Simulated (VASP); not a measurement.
# ZrB (R3m) in VASP: notebook, part 2 of 2

VASP 6.6.1. Earlier steps stand in the parts before.

## (3) Single point, PBE (all B atoms moved +0.375 Å, as atom 2 along Cartesian [1 1 1])

INCAR

```
SYSTEM = ZrB
ALGO = Fast
EDIFF = 1E-6
ENCUT = 520
GGA = PE
ISIF = 2
ISMEAR = 0
LASPH = .TRUE.
LCHARG = .FALSE.
LREAL = .FALSE.
LWAVE = .FALSE.
NBANDS = 14
NELM = 60
PREC = Accurate
SIGMA = 0.15
```

KPOINTS

```
k-points
0
G
  18 18 18
  0 0 0
```

POSCAR

```
ZrB
1.0
    0.0000000000      2.3250000000      2.3250000000
    2.3250000000      0.0000000000      2.3250000000
    2.3250000000      2.3250000000      0.0000000000
Zr B
1 1
Direct
    0.0000000000      0.0000000000      0.0000000000
    0.5465605056      0.5465605056      0.5465605056
```

Potentials or basis: VASP PAW PBE potentials, release 64 (Zr_sv, B).

On the command line:

```
$ cat potpaw_PBE.64/Zr_sv/POTCAR potpaw_PBE.64/B/POTCAR > POTCAR
$ mpirun -np 1 vasp_std > vasp.out
```

It took 2.7 min on 1 thread of Intel Xeon Platinum 8375C at 2.90GHz (Ice Lake), shared host; peak memory 0.32 GiB.

Results (log left out):

| Item | Value |
| --- | --- |
| Free energy | -14.8520 eV |
| Pressure | 42.9 GPa |
| Largest force | 3.918 eV/Å |
| Band gap on the k mesh | none (metal or under the smearing width) |

Forces in eV/Å, atoms in the order of the input:
```
Zr   2.262  2.262  2.262
B   -2.262 -2.262 -2.262
```

Stress tensor (GPa, compression positive):
```
42.91 -6.98 -6.98
-6.98 42.91 -6.98
-6.98 -6.98 42.91
```

Levels at points of the mesh, in eV from the Fermi level:
```tsv
k point	band 6	band 7	band 8	band 9	band 10	band 11
(0.00, 0.00, 0.00)	0.42	0.72	0.72	2.53	2.53	5.86
(0.50, 0.00, 0.00)	-3.62	-1.39	-0.98	5.24	5.29	6.76
(0.50, 0.50, 0.50)	-3.20	-1.85	-1.85	5.62	5.62	7.27
(0.50, 0.50, 0.00)	-2.01	-0.33	1.94	3.60	5.92	6.64
```

Caveat: the pressure on the cell as given is tens of GPa; forces of over 1 eV/Å show positions far from the minimum, so gaps and moduli don't describe the material at rest.

## (4) Single point, PBE (all B atoms moved -0.500 Å, as atom 2 along Cartesian [1 1 1])

INCAR

```
PREC = Accurate ; ENCUT = 520
EDIFF = 1E-6 ; ISMEAR = 0
SIGMA = 0.15 ; LREAL = False
LASPH = True ; NELM = 60
ALGO = Fast ; ISIF = 2
LWAVE = False ; LCHARG = False
GGA = PE ; NBANDS = 14
```

KPOINTS

```
Automatic mesh
0
Gamma
  18 18 18
```

POSCAR: that of step 3 with these lines changed.

```diff
@@ -9,2 +9,2 @@
     0.0000000000      0.0000000000      0.0000000000
-    0.5465605056      0.5465605056      0.5465605056
+    0.4379193259      0.4379193259      0.4379193259
```

Potentials or basis: VASP PAW PBE potentials, release 64 (Zr_sv, B).

On the command line:

```
$ cat potpaw_PBE.64/Zr_sv/POTCAR potpaw_PBE.64/B/POTCAR > POTCAR
$ mpirun -np 1 vasp_std > vasp.out
```

OUTCAR:

```text
PREC = Accurate
   ENCUT = 520
   EDIFF = 1E-6
   ISMEAR = 0
   LREAL = False
   LASPH = True
   NELM = 60
   ISIF = 2
   GGA = PE

 ion  position               nearest neighbor table
   1  0.000  0.000  0.000-   2 2.08   2 2.08   2 2.08   2 2.65   2 2.65   2 2.65
   2  0.438  0.438  0.438-   1 2.08   1 2.08   1 2.08   1 2.65   1 2.65   1 2.65

  LATTYP: Found a face centered cubic cell.
 ALAT       =     4.6500000000

  Lattice vectors:

 A1 = (   0.0000000000,   2.3250000000,   2.3250000000)
 A2 = (   2.3250000000,   0.0000000000,   2.3250000000)
[... 588 lines left out ...]
     11      14.4624      0.00000
     12      17.7252      0.00000
     13      18.8172      0.00000
     14      20.9433      0.00000

 [... further k-points ...]
[... 5 lines left out ...]
  --------------------------------------------------------------------------------------
  -------------------------------------------------------------------------------------
  Total        7.6483496      7.6483496      7.6483496     -2.0006596     -2.0006596     -2.0006596
  in kB      487.5054175    487.5054175    487.5054175   -127.5219387   -127.5219387   -127.5219387
  external PRESSURE =     487.5054175 kB  Pullay stress =       0.0000000 kB

 VOLUME and BASIS-vectors are now :
 -----------------------------------------------------------------------------
  energy-cutoff  :      520.00
  volume of cell :       25.14
      direct lattice vectors                 reciprocal lattice vectors
     0.000000000  2.325000000  2.325000000    -0.215053763  0.215053763  0.215053763
     2.325000000  0.000000000  2.325000000     0.215053763 -0.215053763  0.215053763
     2.325000000  2.325000000  0.000000000     0.215053763  0.215053763 -0.215053763

 POSITION                                       TOTAL-FORCE (eV/Angst)
 -----------------------------------------------------------------------------------
      0.00000      0.00000      0.00000        -2.762352     -2.762352     -2.762352
      2.03632      2.03632      2.03632         2.762352      2.762352      2.762352
 -----------------------------------------------------------------------------------
    total drift:                                0.000885      0.000885      0.000885

  FREE ENERGIE OF THE ION-ELECTRON SYSTEM (eV)
  ---------------------------------------------------
  free  energy   TOTEN  =       -14.3017868291 eV

  energy  without entropy=      -14.2878925745  energy(sigma->0) =      -14.29483970
```

stdout:

```text
POSCAR found type information on POSCAR ZrB
 POSCAR found :  2 types and       2 ions
 scaLAPACK will be used
 LDA part: xc-table for (Slater+PW92), standard interpolation
 POSCAR, INCAR and KPOINTS ok, starting setup
 FFT: planning ... GRIDC
 FFT: planning ... GRID_SOFT
 FFT: planning ... GRID
 WAVECAR not read
 entering main loop
WARNING in EDDRMM: call to ZHEGV failed, returncode =   8  4      5
WARNING in EDDRMM: call to ZHEGV failed, returncode =   8  4     11
WARNING in EDDRMM: call to ZHEGV failed, returncode =   8  4      8
WARNING in EDDRMM: call to ZHEGV failed, returncode =   6  3      8
WARNING in EDDRMM: call to ZHEGV failed, returncode =   6  3     13
WARNING in EDDRMM: call to ZHEGV failed, returncode =   6  3      9
WARNING in EDDRMM: call to ZHEGV failed, returncode =   8  4      5
WARNING in EDDRMM: call to ZHEGV failed, returncode =   8  4     12
WARNING in EDDRMM: call to ZHEGV failed, returncode =   8  4      8
WARNING in EDDRMM: call to ZHEGV failed, returncode =   6  3      5
WARNING in EDDRMM: call to ZHEGV failed, returncode =   6  3      5
WARNING in EDDRMM: call to ZHEGV failed, returncode =   6  3      5
WARNING in EDDRMM: call to ZHEGV failed, returncode =   6  3      5
WARNING in EDDRMM: call to ZHEGV failed, returncode =   6  3     11
WARNING in EDDRMM: call to ZHEGV failed, returncode =   6  3      7
WARNING in EDDRMM: call to ZHEGV failed, returncode =   6  3      8
WARNING in EDDRMM: call to ZHEGV failed, returncode =   6  3      9
WARNING in EDDRMM: call to ZHEGV failed, returncode =   6  3     11
WARNING in EDDRMM: call to ZHEGV failed, returncode =   6  3      6
WARNING in EDDRMM: call to ZHEGV failed, returncode =   6  3      7
WARNING in EDDRMM: call to ZHEGV failed, returncode =   6  3      7
WARNING in EDDRMM: call to ZHEGV failed, returncode =   6  3     13
```

It took 2.2 min on 1 thread of Intel Xeon Platinum 8375C at 2.90GHz (Ice Lake), shared host; peak memory 0.31 GiB.

What came out:

- Free energy: -14.3018 eV
- Pressure: 48.8 GPa
- Largest force: 4.785 eV/Å
- Band gap on the k mesh: none (metal or under the smearing width)

Forces in eV/Å, atoms in the order of the input:
```
Zr  -2.762 -2.762 -2.762
B    2.762  2.762  2.762
```

Caveat: the pressure on the cell as given is tens of GPa; forces of over 1 eV/Å show positions far from the minimum, so gaps and moduli don't describe the material at rest.

## (5) Summary

```tsv
cell	gap on the mesh (eV)	pressure (GPa)	largest force (eV/Å)
all B atoms moved -0.250 Å, as atom 2 along Cartesian [1 1 1]	none	38.6	2.64
all B atoms moved +0.375 Å, as atom 2 along Cartesian [1 1 1]	none	42.9	3.92
all B atoms moved -0.500 Å, as atom 2 along Cartesian [1 1 1]	none	48.8	4.78
```

Alike in all rows: task single point; level PBE; potentials or basis VASP PAW PBE potentials, release 64 (Zr_sv, B); no spin polarisation; k mesh 18 × 18 × 18; cutoff (eV) 520; smearing gaussian 0.15 eV.

Caveats: the pressure on the cell as given is tens of GPa; forces of over 1 eV/Å show positions far from the minimum, so gaps and moduli don't describe the material at rest.

Absolute energies hang on the potentials; compare differences alone.
